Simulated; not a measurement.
## Cost of a DFT run on V2O3

```yaml
crystal:
  lattice:
    - [4.3048149301, -2.50135, 0.0]
    - [4.3048149301, 2.50135, 0.0]
    - [-3.0175869692, 0.0, 4.6498625351]
  atoms:
    - { symbol: V, position: [0.1641, 0.6461, 0.9534], spin: 2.0 }
    - { symbol: V, position: [0.3539, 0.8359, 0.5466], spin: 2.0 }
    - { symbol: V, position: [0.8359, 0.3539, 0.0466], spin: 2.0 }
    - { symbol: V, position: [0.6461, 0.1641, 0.4534], spin: 2.0 }
    - { symbol: O, position: [0.938, 0.748, 0.238] }
    - { symbol: O, position: [0.252, 0.062, 0.262] }
    - { symbol: O, position: [0.062, 0.252, 0.762] }
    - { symbol: O, position: [0.748, 0.938, 0.738] }
    - { symbol: O, position: [0.433, 0.567, 0.75] }
    - { symbol: O, position: [0.567, 0.433, 0.25] }
magnetization:
  spin_polarized: true
kpoints:
  mp_grid: { grid: [9, 9, 8] }
scf:
  occupations: { method: fermi_dirac, width: 0.05 }
hamiltonian:
  xc: pbe
  pseudopotentials: { kind: paw }
output:
  forces: true
  stress: true
  populations: true
  efg:
    quadrupole_moments_barn: { V: -0.052, O: -0.02558 }
    contact_densities: true
relax:
  f_tol: 0.02
  max_steps: 60
```

```sh
dft run input.yaml --threads 4 --pin off --max-ram 8192MiB --backend cpu --events-out ev --progress --plain --runs-dir out
```

It runs on 4 threads of Intel Xeon Platinum 8488C (Sapphire Rapids) (x86_64; 16 cores open to the job, memory cap 8.0 GiB, no GPU), a shared host with a load of 0.3 a core.

Question: Estimate the wall time and the peak memory.

Answer: About 2.8 min of wall time (10 min of CPU time) and 2 GiB. The run holds 88 valence electrons in 58 bands, about 1965 plane waves a k-point and 185 irreducible k-points, and took 58 SCF iterations, over 7 ionic steps. Times on a shared host vary by tens of per cent.
